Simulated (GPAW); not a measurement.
Fe:

```
Fe
1.0
    -1.44300    1.44300    1.44300
     1.44300   -1.44300    1.44300
     1.44300    1.44300   -1.44300
Fe
1
Direct
  0.00000 0.00000 0.00000
```

* Program: GPAW 26.7.0
* Task: relaxation of cell and atoms
* Functional: PBEsol
* Potentials or basis: PAW data sets generated in the run's folder for this functional
* Cutoff: 600 eV
* Basis: pw
* k mesh: 13 × 13 × 13
* Occupations: fermi-dirac, width 0.05 eV
* Spin: collinear spin, ferromagnetic start
* Starting moments: [3.0] μB

At the start: pressure -16.0 GPa; volume 12.02 Å³/atom.

Where does the relaxation end?

Over 5 steps the energy falls by 60.5 meV/atom and the volume is 10.94 Å³/atom (-9.0 %); space group Im-3m (No. 229, to 0.05 Å); moment 2.07 μB per cell.

The path:
| step | energy change (eV) | largest force (eV/Å) | pressure (GPa) | volume (Å³) |
| --- | --- | --- | --- | --- |
| 1 | 0.0000 | 0.0000 | -15.96 | 12.02 |
| 2 | -0.0475 | 0.0000 | -8.69 | 11.42 |
| 3 | -0.0592 | 0.0000 | 2.83 | 10.81 |
| 4 | -0.0605 | 0.0000 | -0.15 | 10.95 |
| 5 | -0.0605 | 0.0000 | 0.00 | 10.94 |

Final structure:
```
Fe
1.0
    -1.39848    1.39848    1.39848
     1.39848   -1.39848    1.39848
     1.39848    1.39848   -1.39848
Fe
1
Direct
  0.00000 0.00000 0.00000
```

Caveat: each step starts from the last one's moments, so a moment once lost doesn't come back; the real-space grid changes only in steps as the cell moves.

Cost: the PBEsol cell relaxation behind this took 64 s on one thread of Intel Xeon Platinum 8488C (Sapphire Rapids). The host was shared with other jobs.
